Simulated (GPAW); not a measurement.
Here is a GPAW 26.7.0 calculation.

The input run.py:

```python
from ase.dft.bandgap import bandgap
from ase.io import read, write
from ase.units import GPa
from gpaw import GPAW, PW

atoms = read('CaS.xyz')

calc = GPAW(mode=PW(600),
            xc='RPBE',
            kpts={'size': (8, 8, 8), 'gamma': True},
            occupations={'name': 'methfessel-paxton', 'order': 0, 'width': 0.02},
            nbands=16,
            convergence={'density': 1e-05, 'energy': 1e-05},
            maxiter=150,
            txt='gpaw.txt')
atoms.calc = calc
energy = atoms.get_potential_energy()
forces = atoms.get_forces()
stress = atoms.get_stress()
calc.write('gs.gpw')
write('result.traj', atoms)
print(f'Energy: {energy:.6f} eV')
print('Forces (eV/A):')
print(forces.round(4))
print('Stress (GPa):', (stress / GPa).round(3))
print('Fermi level:', round(calc.get_fermi_level(), 4), 'eV')
print(f'Gap: {bandgap(calc)[0]:.4f} eV, direct: {bandgap(calc, direct=True)[0]:.4f} eV')
```

CaS.xyz

```xyz
2
Lattice="0.0000000000 2.8430000000 2.8430000000 2.8430000000 0.0000000000 2.8430000000 2.8430000000 2.8430000000 0.0000000000" Properties=species:S:1:pos:R:3 pbc="T T T"
Ca     0.0000000000      0.0000000000      0.0000000000
S      2.8430000000      2.8430000000      2.8430000000
```

Potentials or basis: the program's PAW data sets (release 1.2.1) made for this functional, pw.

Command:

```bash
$ OMP_NUM_THREADS=1 python run.py
```

(1) Estimate the band gap on the k mesh.

(2) What does it give for the pressure?

Results:

(1) 2.50 eV, indirect (least direct gap 3.30 eV).

(2) 3.3 GPa.

Run time: the RPBE single point behind this (2 atoms in its input) needed 20 s on one thread of AMD EPYC 7R43 (Zen 3). The host was shared with other jobs.
